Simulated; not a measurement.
⁴³Ca fingerprints of the forms of CaB2H8

All values are calculated (DFT, r2SCAN, plane waves and PAW, scalar-relativistic, 500 eV cutoff), not measured. Q(⁴³Ca) = -40.80 mb, I = 7/2. The cells come from the Materials Project (computed, not necessarily observed phases), with the atoms as given or relaxed (PBE, cell held). Forces reach 0.2 eV/Å in them. Spin–orbit coupling is left out.

Problem. A calculated ⁴³Ca parameter set reads: |C_Q| = 1.03 MHz, η = 0.02. Which structure does it belong to?
A.
CaB2H8
Space group C2/c (No. 15); a = 7.4773, b = 8.8813, c = 7.7542 Å, β = 118.58°.

| site | Wyckoff | site symmetry | x | y | z |
| --- | --- | --- | --- | --- | --- |
| Ca | 4e | 2 | 0.5000 | 0.1256 | 0.2500 |
| B | 8f | 1 | 0.2846 | 0.1252 | 0.8188 |
| H7 | 8f | 1 | 0.2230 | 0.0138 | 0.7133 |
| H11 | 8f | 1 | 0.1993 | 0.1236 | 0.9210 |
| H15 | 8f | 1 | 0.5288 | 0.1264 | 0.5790 |
| H19 | 8f | 1 | 0.2419 | 0.2367 | 0.7136 |
B.
CaB2H8
Space group Fdd2 (No. 43); a = 7.6815, b = 13.1081, c = 8.7069 Å.

| site | Wyckoff | site symmetry | x | y | z |
| --- | --- | --- | --- | --- | --- |
| Ca | 8a | ..2 | 0.7500 | 0.7500 | 0.7424 |
| B | 16b | 1 | 0.7428 | 0.5290 | 0.7435 |
| H7 | 16b | 1 | 0.6173 | 0.5866 | 0.7334 |
| H11 | 16b | 1 | 0.3799 | 0.5739 | 0.2169 |
| H15 | 16b | 1 | 0.2342 | 0.4936 | 0.3740 |
| H19 | 16b | 1 | 0.7308 | 0.4578 | 0.6538 |
C.
CaB2H8
```cif
data_CaB2H8
_symmetry_space_group_name_H-M 'I-42d'
_symmetry_Int_Tables_number 122
_cell_length_a 5.9417
_cell_length_b 5.9417
_cell_length_c 13.1259
_cell_angle_alpha 90.000
_cell_angle_beta 90.000
_cell_angle_gamma 90.000
loop_
_atom_site_label
_atom_site_type_symbol
_atom_site_symmetry_multiplicity
_atom_site_Wyckoff_symbol
_atom_site_fract_x
_atom_site_fract_y
_atom_site_fract_z
Ca Ca 4 a 0.0000 0.0000 0.0000
B B 8 c 0.0000 0.0000 0.2198
H7 H 16 e 0.1414 0.9043 0.1677
H15 H 16 e 0.3964 0.3706 0.7752
```

Solution. A. CaB2H8 in C2/c gives |C_Q| = 1.03 MHz, η = 0.02; there Ca has 12 H at 2.31–2.66 Å. CaB2H8 in Fdd2 gives |C_Q| = 1.24 MHz, η = 0.04; there Ca has 12 H at 2.29–2.75 Å. CaB2H8 in I-42d gives |C_Q| = 0.408 MHz, η = 0.00; there Ca has 12 H at 2.31–2.76 Å.

Time and hardware: 3 timed runs behind this (inputs of 22 atoms) took 32 to 53 s of wall time each, on one thread of Intel Xeon 6975P-C (Granite Rapids) or Intel Xeon Platinum 8488C (Sapphire Rapids). Launch command: `dft run input.yaml --threads 1 --pin off --max-ram 2560MiB --backend cpu --events-out ev --progress --plain --runs-dir out`. The hosts were shared, and the program was a development build.
